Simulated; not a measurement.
## Equation of state of TiRh

```
Ti Rh
1.0
     2.94061    0.00000    0.00000
     0.00000    2.94061    0.00000
     0.00000    0.00000    3.41097
Ti Rh
1 1
Direct
  0.50000 0.50000 0.50000
  0.00000 0.00000 0.00000
```

Structure from Materials Project entry mp-2583 (possibly hypothetical), not relaxed further.

Spin polarisation is left out, and whether a magnetic state lies lower isn't shown here.

All numbers are computed: DFT, r2SCAN, all-electron LAPW, scalar-relativistic; DFT, r2SCAN, PAW with the program's default frozen-core files, scalar-relativistic.

For LAPW: a Γ-centred 14×14×12 k mesh, Fermi–Dirac smearing of 0.05 eV, basis error target 0.25 meV/atom, no spin polarisation. PAW takes a cutoff of 500 eV at this cell (files made with PBE, cores remade for this functional). The runs share mesh, smearing and spin set-up. Plane-wave (PAW) pressures include the program's estimate of the Pulay term.

The cell above is scaled evenly, with fractional coordinates and shape held.

Problem. Estimate the equilibrium volume and bulk modulus that LAPW (all electrons) gives for this fixed shape.

Solution. V0 = 14.72 Å³/atom, B0 = 205 GPa, B0′ = 4.3, from a third-order Birch–Murnaghan fit to these pressures:
```csv
V/V(cell),V (Å³/atom),"P, LAPW (GPa)","P, PAW (GPa)","free energy over the lowest listed, PAW (meV/atom)"
0.9600,14.158,8.65,8.65,14.5
0.9800,14.453,3.88,3.87,3.1
1.0000,14.748,-0.42,-0.43,0.0
1.0200,15.043,-4.27,-4.28,4.4
1.0400,15.338,-7.74,-7.75,15.5
```

PAW's V0 lies 0.00 % from the all-electron value and its B0 0.0 %. With shape and internal coordinates held, B0 is an upper bound to the relaxed modulus.

Timing: 10 timed runs behind this (inputs of 2 atoms) needed 22 s to 1.7 min of wall time each (median 66 s), on one thread (processor not recorded). The program was a development build.
